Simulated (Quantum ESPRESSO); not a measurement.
# SnS2 under changes of volume

One of the cells (24.064 Å³/atom); the others are scaled copies at fixed shape and fractional positions:

```xyz
6
Lattice="3.6758 0.0000 0.0000 -1.8379 3.1834 0.0000 0.0000 0.0000 12.3389" Properties=species:S:1:pos:R:3 pbc="T T T"
Sn    1.8379    1.0611    1.5425
Sn    0.0000    2.1223    7.7120
S     0.0000    0.0000    6.2508
S     0.0000    0.0000    0.0813
S     0.0000    2.1223    3.0034
S     1.8379    1.0611    9.1728
```

Measurements of this composition are mostly on another form, of space group No. 164.

```yaml
Program: Quantum ESPRESSO 7.5
Functional: PBEsol
Potentials_or_basis: GBRV 1.5 PBEsol
Cutoff: 925 eV
Density_cutoff: 7401 eV
k_mesh: 8 × 8 × 3
Occupations: fermi-dirac, width 0.05 eV
Spin: no spin polarisation
```

```csv
volume (Å³/atom),energy over the lowest point (meV/atom),pressure (GPa),gap on the mesh (eV)
22.620,?,?,?
23.102,6.06,2.6,1.39
23.583,0.55,0.9,1.35
24.064,0.00,-0.7,1.32
24.546,3.85,-2.0,1.28
25.027,11.62,-3.3,1.24
25.508,22.87,-4.4,1.20
```

What does the run at 22.620 Å³/atom give?

Energy over the lowest point 17.11 meV/atom; pressure 4.6 GPa; gap on the mesh 1.43 eV.

Worked out: A Birch-Murnaghan fit of order 3 (a polynomial in V^(-2/3)) to the other rows has its minimum at 23.88 Å³/atom with B0 = V·E''(V) = 76 GPa and B' = 4.8 at fixed shape and positions, which overstates the stiffness. It gives 17.16 meV/atom at 22.620 Å³/atom, against the run's 17.11, and -dE/dV = 4.7 GPa, against 4.6. A straight line through the other rows of the gap, of slope -1.9 eV per unit of ln V, extrapolates to 1.43 eV, against the run's 1.43.

Energies are extrapolated to zero smearing.

Caveats: spin-orbit coupling is left out, which moves the levels of the heavy elements; an odd mesh through Γ misses points on the zone boundary, where band edges often lie; this functional lacks dispersion, which binds the layers, so the pressure and a relaxed spacing across them are unreliable.

Cost: 7 timed runs behind this (PBEsol single point; inputs of 6 atoms) needed 71 to 83 s of wall time each (median 76 s), on 2 MPI ranks of Intel Xeon 6975P-C (Granite Rapids). Launch command: `OMP_NUM_THREADS=1 mpirun -n 2 pw.x -nk 2 -in pw.in > pw.out`. The hosts were shared, so the times are rough.
